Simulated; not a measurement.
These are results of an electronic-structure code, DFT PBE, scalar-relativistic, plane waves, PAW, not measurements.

Cutoff 420 eV; k points 8×8×8 on the computed 2-atom cell (Γ-centred); Gaussian smearing, width 0.02 eV; no spin polarisation.

```
CELL_PARAMETERS angstrom
-0.01046 2.86881 2.86632
2.86963 -0.00715 2.86301
2.88848 2.88434 -0.02599
ATOMIC_POSITIONS crystal
In 0.98580 0.98037 0.01539
P 0.76420 0.76963 0.73461
```

(1) Is this geometry at equilibrium? Which atom feels the largest force?

(2) Give all forces and the stress.

Results:

(1) It isn't. Atom 2 (P) feels (-0.36, -0.24, -1.75) eV/Å, 1.806 eV/Å in size, and symmetry-related atoms feel the same size.

(2)
```json
{"atom": "In1", "Fx": "0.357", "Fy": "0.236", "Fz": "1.754"}
{"atom": "P2", "Fx": "-0.357", "Fy": "-0.236", "Fz": "-1.754"}
```
Stress (GPa, compression positive):
```
9.27 7.05 1.14
7.05 9.39 1.73
1.14 1.73 7.51
```

Cost: the PBE single point behind this (2 atoms in its input) needed 25 s of wall time on one thread (processor not recorded). The program was a development build.
